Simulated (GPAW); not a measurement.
# LaCu2 (P6/mmm) in GPAW: convergence with density grid spacing (A)

Aim: find how far density grid spacing (A) must go before the results for LaCu2 settle, at PBE. This setting moves, with any that are tied to it; all else stays.

Everything below comes from runs of GPAW 26.7.0. Logs are shortened: lines on timing, memory, paths and dates and some standing lists are left out, and cuts for length are marked. The log counts tension as positive stress, the text compression.

### Step 1. Starting point

Symmetry: P6/mmm, No. 191, hexagonal system. The conventional cell has a = 4.345 Å, b = 4.345 Å, c = 3.819 Å, α = 90.00°, β = 90.00°, γ = 120.00°. La (site symmetry 6/mmm) is surrounded by 12 Cu at 3.15 Å. Cu (site symmetry -6m2) is surrounded by 3 Cu at 2.51 Å.

### Step 2. With density grid spacing (A) 0.24

The input, run.py:

```python
from ase.dft.bandgap import bandgap
from ase.io import read, write
from ase.units import GPa
from gpaw import GPAW, PW

atoms = read('POSCAR')

calc = GPAW(mode=PW(800),
            h=0.24,
            xc='PBE',
            kpts={'size': (5, 5, 4), 'gamma': True},
            occupations={'name': 'fermi-dirac', 'width': 0.05},
            nbands=35,
            convergence={'density': 1e-05, 'energy': 1e-05},
            maxiter=100,
            txt='gpaw.txt')
atoms.calc = calc
energy = atoms.get_potential_energy()
forces = atoms.get_forces()
stress = atoms.get_stress()
calc.write('gs.gpw')
write('result.traj', atoms)
print(f'Energy: {energy:.6f} eV')
print('Forces (eV/A):')
print(forces.round(4))
print('Stress (GPa):', (stress / GPa).round(3))
print('Fermi level:', round(calc.get_fermi_level(), 4), 'eV')
print(f'Gap: {bandgap(calc)[0]:.4f} eV, direct: {bandgap(calc, direct=True)[0]:.4f} eV')
```

The input, POSCAR:

```
LaCu2
1.0
    4.3450000000      0.0000000000      0.0000000000
   -2.1725000000      3.7628803794      0.0000000000
    0.0000000000      0.0000000000      3.8190000000
La Cu
1 2
Direct
    0.0000000000      0.0000000000      0.0000000000
    0.6666666667      0.3333333333      0.5000000000
    0.3333333333      0.6666666667      0.5000000000
```

Potentials or basis: GPAW PAW data sets (gpaw-data 1.2.1), pw.

Command:

```sh
$ OMP_NUM_THREADS=1 python run.py
```

It took 2.1 s on 1 thread of Arm Neoverse V1, shared host; peak memory 0.16 GiB.

The program refused the input.

### Step 3. With density grid spacing (A) 0.2

Changes to run.py since step 2:

```diff
@@ -8,3 +8,3 @@
 calc = GPAW(mode=PW(800),
-            h=0.24,
+            h=0.2,
             xc='PBE',
```

POSCAR is that of step 2.

Potentials or basis: GPAW PAW data sets (gpaw-data 1.2.1), pw.

Command:

```sh
$ OMP_NUM_THREADS=1 python run.py
```

gpaw.txt:

```text
__  _  _
 | _ |_)|_||  |
 |__||  | ||/\| - 26.7.0

Input parameters:
  mode=PW(ecut=800.0),
  convergence={'density': 1e-05, 'energy': 1e-05},
  h=0.2,
  kpts=MonkhorstPack(size=(5, 5, 4), gamma=True),
  maxiter=100,
  nbands=35,
  occupations=Occupations(name='fermi-dirac', width=0.05),
  xc=XC(name='PBE')

Diagonalizing LCAO Hamiltonian
Converting LCAO to pw mode

         Cu  Cu

       La

Atoms  # Å, Bohr magnetons
|   | symbol |         x |        y |        z |    initial magnetic moments |
|---|--------|-----------|----------|----------|-----------------------------|
| 0 |     La |  0.000000 | 0.000000 | 0.000000 | ( 0.0000,  0.0000,  0.0000) |
| 1 |     Cu |  2.172500 | 1.254293 | 1.909500 | ( 0.0000,  0.0000,  0.0000) |
| 2 |     Cu | -0.000000 | 2.508587 | 1.909500 | ( 0.0000,  0.0000,  0.0000) |

Unit cell  # Å
| periodic |         x |        y |        z |  lengths |     angles |
|----------|-----------|----------|----------|----------|------------|
|      yes |  4.345000 | 0.000000 | 0.000000 | 4.345000 |  90.000000 |
|      yes | -2.172500 | 3.762880 | 0.000000 | 4.345000 |  90.000000 |
|      yes |  0.000000 | 0.000000 | 3.819000 | 3.819000 | 120.000000 |

Number of symmetries: 24
Symmetry operations  # r_c * U_cc + t_c -> r_c
|    | kind |            matrix            |
|----|------|------------------------------|
|  0 |  σ   |  1, 1, 0,  0,-1, 0,  0, 0, 1 |
|  1 |  C2  |  1, 1, 0,  0,-1, 0,  0, 0,-1 |
|  2 |  C6  |  1, 1, 0, -1, 0, 0,  0, 0, 1 |
|  3 |  S6  |  1, 1, 0, -1, 0, 0,  0, 0,-1 |
|  4 |  E   |  1, 0, 0,  0, 1, 0,  0, 0, 1 |
|  5 |  σ   |  1, 0, 0,  0, 1, 0,  0, 0,-1 |
|  6 |  σ   |  1, 0, 0, -1,-1, 0,  0, 0, 1 |
|  7 |  C2  |  1, 0, 0, -1,-1, 0,  0, 0,-1 |
|  8 |  σ   |  0, 1, 0,  1, 0, 0,  0, 0, 1 |
|  9 |  C2  |  0, 1, 0,  1, 0, 0,  0, 0,-1 |
| 10 |  C3  |  0, 1, 0, -1,-1, 0,  0, 0, 1 |
| 11 |  S3  |  0, 1, 0, -1,-1, 0,  0, 0,-1 |
| 12 |  C6  |  0,-1, 0,  1, 1, 0,  0, 0, 1 |
| 13 |  S6  |  0,-1, 0,  1, 1, 0,  0, 0,-1 |
| 14 |  σ   |  0,-1, 0, -1, 0, 0,  0, 0, 1 |
| 15 |  C2  |  0,-1, 0, -1, 0, 0,  0, 0,-1 |
| 16 |  σ   | -1, 0, 0,  1, 1, 0,  0, 0, 1 |
| 17 |  C2  | -1, 0, 0,  1, 1, 0,  0, 0,-1 |
| 18 |  C2  | -1, 0, 0,  0,-1, 0,  0, 0, 1 |
| 19 |  i   | -1, 0, 0,  0,-1, 0,  0, 0,-1 |
| 20 |  C3  | -1,-1, 0,  1, 0, 0,  0, 0, 1 |
| 21 |  S3  | -1,-1, 0,  1, 0, 0,  0, 0,-1 |
| 22 |  σ   | -1,-1, 0,  0, 1, 0,  0, 0, 1 |
| 23 |  C2  | -1,-1, 0,  0, 1, 0,  0, 0,-1 |

BZ-sampling:
  Number of BZ points: 100
  Number of IBZ points: 15

  Monkhorst-Pack size: [5, 5, 4]
  Monkhorst-Pack shift: [0.0, 0.0, 0.125]

K-points  # in reciprocal-cell coordinates
|     |                                coordinates |     weight |
|-----|--------------------------------------------|------------|
|   0 | (  0.00000000,   0.00000000,   0.00000000) | 0.01000000 |
|   1 | (  0.00000000,   0.00000000,   0.25000000) | 0.02000000 |
|   2 | (  0.00000000,   0.00000000,   0.50000000) | 0.01000000 |
|   3 | (  0.20000000,   0.00000000,   0.00000000) | 0.06000000 |
|   4 | (  0.20000000,   0.00000000,   0.25000000) | 0.12000000 |
|   5 | (  0.20000000,   0.00000000,   0.50000000) | 0.06000000 |
|   6 | (  0.40000000,  -0.20000000,   0.00000000) | 0.06000000 |
|   7 | (  0.40000000,  -0.20000000,   0.25000000) | 0.12000000 |
|   8 | (  0.40000000,  -0.20000000,   0.50000000) | 0.06000000 |
|   9 | (  0.40000000,   0.00000000,   0.00000000) | 0.06000000 |
| ... |                                            |            |
|  14 | (  0.40000000,   0.40000000,   0.50000000) | 0.06000000 |

Plane wave coefficients: 3226
Cutoff: 800.0 eV

Spin-components: 1 (collinear spins)
Bands:           35
Projectors:      20
Spin-degeneracy: 2
Datatype:        complex128

Parallelization:
  kpt:    1
  domain: 1
  band:   1

Density:
  Valence electrons: 33.0
  Components: 1
  Grid points: [24 24 20]
  Charge: 0.0  # |e|

Potential:
  Grid points: [24 24 20]

species:
  La:
    name:    Lanthanum
    Z:       57.0
    valence: 11
    core:    46
    charge:  0.0  # [|e|]
    compensation charges:
      type: gauss
      rc: 0.35  # [Å]
      lmax: 2
    cutoffs:
      filter: 1.17  # [Å]
      core: 2.19  # [Å]
    projectors
    | kind |    occ | energy [eV] | rcut [Å] |
    |------|--------|-------------|----------|
    |   5s |  2.000 |     -38.923 |    1.164 |
    |   6s |  2.000 |      -3.679 |    1.164 |
    |   5p |  6.000 |     -22.400 |    1.164 |
    |   6p |  0.000 |      -1.352 |    1.164 |
    |   5d |  1.000 |      -3.090 |    1.164 |
    |   4f |  0.000 |      -4.340 |    1.164 |
    |    d |        |      24.122 |    1.164 |
    |    f |        |      22.872 |    1.164 |

    Using partial waves for La as LCAO basis

  Cu:
    name:    Copper
    Z:       29.0
    valence: 11
    core:    18
    charge:  0.0  # [|e|]
    compensation charges:
      type: gauss
      rc: 0.33  # [Å]
      lmax: 2
    cutoffs:
      filter: 2.06  # [Å]
      core: 2.43  # [Å]
    projectors
    | kind |    occ | energy [eV] | rcut [Å] |
    |------|--------|-------------|----------|
    |   4s |  1.000 |      -4.609 |    1.164 |
    |   4p |  0.000 |      -0.698 |    1.164 |
    |   3d | 10.000 |      -5.039 |    1.058 |
    |    s |        |      22.603 |    1.164 |
    |    p |        |      26.513 |    1.164 |
    |    d |        |      22.172 |    1.058 |

    Using partial waves for Cu as LCAO basis

Reference energy: -321156.026403  # eV

eigensolver:
  PPCG
  Converge bands: occupied
  niter=2

density mixing:
  MSR1-Mixer
  Pratt-step length: 0.05
  Maximum mixing coefficient: 0.75
  Old densities: 10
  SVD Regularization: 0.005
  Good broyden scale: 1.0
  Trust region scale: 1.0
  Backstep threshold: 4.0
  History deletion threshold: 6.0
  Fourier metric: weight=20.0, sigma=0.015

occupation numbers:
  Fermi-Dirac:
    width: 0.0500  # eV

poisson solver:
  ecut: 6400.0  # eV

xc functional:
  name: PBE with 2 nearest neighbor stencil

convergence criteria:
[... 6 lines left out ...]
|iter     | |      energy | eigst |  dens |
|---------|-|-------------|-------|-------|
|iter:   1| |  -16.347570 | +0.05 |       |
|iter:   2| |  -13.885191 | -1.25 | -0.79 |
|iter:   3| |  -13.091872 | -1.54 | -1.09 |
|iter:   4| |  -12.905243 | -1.66 | -1.37 |
|iter:   5| |  -12.871580 | -3.23 | -1.80 |
|iter:   6| |  -12.850310 | -2.67 | -2.01 |
|iter:   7| |  -12.850888 | -4.24 | -2.59 |
|iter:   8| |  -12.850138 | -4.66 | -2.77 |
|iter:   9| |  -12.850118 | -6.12 | -3.39 |
|iter:  10| |  -12.850112c| -6.64 | -3.77 |
|iter:  11| |  -12.850112c| -7.94c| -4.96 |
|iter:  12| |  -12.850112c| -8.50c| -5.30c|

Converged in 12 steps
Energy contributions relative to reference atoms: (reference = -321156.026403)

Energy contributions:
  Kinetic:         -19.820780
  Coulomb:          15.614706
  Zero:             -0.246697
  External:          0.000000
  Xc:               -8.392650
  Entropy:          -0.009382
  Spinorbit:         0.000000
  ----------------------------
  Free energy:     -12.854803
  Extrapolated:    -12.850112

dipole moment: (-13.925739, -24.120088, -24.479815)  # |e|*Ang

Fermi level: 8.688
Eigenvalues  # (at kpt = [0.000, 0.000, 0.000])
| band index |      eig [eV] | occ [0-2] |
|------------|---------------|-----------|
|          0 |       -23.934 |     2.000 |
|        ... |               |           |
|          7 |         5.544 |     2.000 |
|          8 |         5.581 |     2.000 |
|          9 |         5.581 |     2.000 |
|         10 |         5.749 |     2.000 |
|         11 |         5.749 |     2.000 |
|         12 |         5.975 |     2.000 |
[... 8 lines left out ...]
|         21 |        10.786 |     0.000 |
|         22 |        10.989 |     0.000 |
|        ... |               |           |
|         34 |        20.880 |     0.000 |

No gap
No difference between direct/indirect transitions

Forces  # eV/Ang
|        x |        y |       z |
|----------|----------|---------|
| -0.00000 | -0.00000 | 0.00000 |  # La   0
| -0.00000 |  0.00000 | 0.00000 |  # Cu   1
|  0.00000 |  0.00000 | 0.00000 |  # Cu   2

Stress tensor  # eV/Ang^3
|         x |         y |         z |
|-----------|-----------|-----------|
| -0.001078 |  0.000000 |  0.000000 |
| -0.000000 | -0.001078 |  0.000000 |
|  0.000000 |  0.000000 | -0.008661 |

# Writing to gs.gpw (mode='')
```

stdout:

```text
Energy: -12.850112 eV
Forces (eV/A):
[[-0. -0.  0.]
 [-0.  0.  0.]
 [ 0.  0.  0.]]
Stress (GPa): [-0.173 -0.173 -1.388  0.     0.     0.   ]
Fermi level: 8.6876 eV
Gap: 0.0000 eV, direct: 0.0000 eV
```

Run time: 31 s. Hardware: 1 thread of Arm Neoverse V1, shared host; peak memory 0.2 GiB.

What came out:

```
Free energy            : -12.8548 eV
Pressure               : 0.6 GPa
Band gap on the k mesh : none (metal or under the smearing width)
```

### Step 4. With density grid spacing (A) 0.17

Changes to run.py since step 3:

```diff
@@ -8,3 +8,3 @@
 calc = GPAW(mode=PW(800),
-            h=0.2,
+            h=0.17,
             xc='PBE',
```

POSCAR is that of step 3.

Command:

```sh
$ OMP_NUM_THREADS=1 python run.py
```

It took 39 s on 1 thread of Arm Neoverse V1, shared host; peak memory 0.22 GiB.

Results:

- Free energy: -12.8549 eV
- Pressure: 0.6 GPa
- Band gap on the k mesh: none (metal or under the smearing width)

### Step 5. With density grid spacing (A) 0.15

Changes to run.py since step 4:

```diff
@@ -8,3 +8,3 @@
 calc = GPAW(mode=PW(800),
-            h=0.17,
+            h=0.15,
             xc='PBE',
```

POSCAR is that of step 4.

Command:

```sh
$ OMP_NUM_THREADS=1 python run.py
```

Run time: 47 s. Hardware: 1 thread of Arm Neoverse V1, shared host; peak memory 0.24 GiB.

The run converged. Its results:

| Item | Value |
| --- | --- |
| Free energy | -12.8549 eV |
| Pressure | 0.6 GPa |
| Band gap on the k mesh | none (metal or under the smearing width) |

### Step 6. With density grid spacing (A) 0.13

Changes to run.py since step 5:

```diff
@@ -8,3 +8,3 @@
 calc = GPAW(mode=PW(800),
-            h=0.15,
+            h=0.13,
             xc='PBE',
```

POSCAR is that of step 5.

Potentials or basis: GPAW PAW data sets (gpaw-data 1.2.1), pw.

Command:

```sh
$ OMP_NUM_THREADS=1 python run.py
```

Run time: 62 s. Hardware: 1 thread of Arm Neoverse V1, shared host; peak memory 0.28 GiB.

Results (log left out):

* Free energy: -12.8549 eV
* Pressure: 0.6 GPa
* Band gap on the k mesh: none (metal or under the smearing width)

### Step 7. With density grid spacing (A) 0.11

Changes to run.py since step 6:

```diff
@@ -8,3 +8,3 @@
 calc = GPAW(mode=PW(800),
-            h=0.13,
+            h=0.11,
             xc='PBE',
```

POSCAR is that of step 6.

Command:

```sh
$ OMP_NUM_THREADS=1 python run.py
```

Wall time 80 s (1 thread of Arm Neoverse V1, shared host); peak memory 0.33 GiB.

The run converged. Its results:

- Free energy: -12.8549 eV
- Pressure: 0.6 GPa
- Band gap on the k mesh: none (metal or under the smearing width)

### Step 8. With density grid spacing (A) 0.09

Changes to run.py since step 7:

```diff
@@ -8,3 +8,3 @@
 calc = GPAW(mode=PW(800),
-            h=0.11,
+            h=0.09,
             xc='PBE',
```

POSCAR is that of step 7.

Command:

```sh
$ OMP_NUM_THREADS=1 python run.py
```

It took 2.4 min on 1 thread of Arm Neoverse V1, shared host; peak memory 0.49 GiB.

It converged, with:

| Item | Value |
| --- | --- |
| Free energy | -12.8549 eV |
| Pressure | 0.6 GPa |
| Band gap on the k mesh | none (metal or under the smearing width) |

### Step 9. Result

| density grid spacing (A) | energy less the tightest run, at zero smearing (meV/atom) | SCF cycles | CPU time (s) | peak memory (GiB) |
| --- | --- | --- | --- | --- |
| 0.24 | refused | - | - | - |
| 0.2 | 0.03 | 12 | 30 | 0.2 |
| 0.17 | -0.01 | 12 | 39 | 0.22 |
| 0.15 | 0.00 | 12 | 47 | 0.24 |
| 0.13 | 0.00 | 12 | 62 | 0.28 |
| 0.11 | 0.00 | 12 | 80 | 0.33 |
| 0.09 | 0.00 | 12 | 150 | 0.49 |

Against the tightest run, the energy stays within 1 meV/atom from 0.2 on. The tightest run that finished is the yardstick and may itself not be fully converged.

Caveats: all runs use coarse meshes; with these Cu and Au data sets, volumes or pressures lay over 1.5 % or 2 GPa off other programs in two to four cells of ten; one-centre terms of the f shell are cut off.
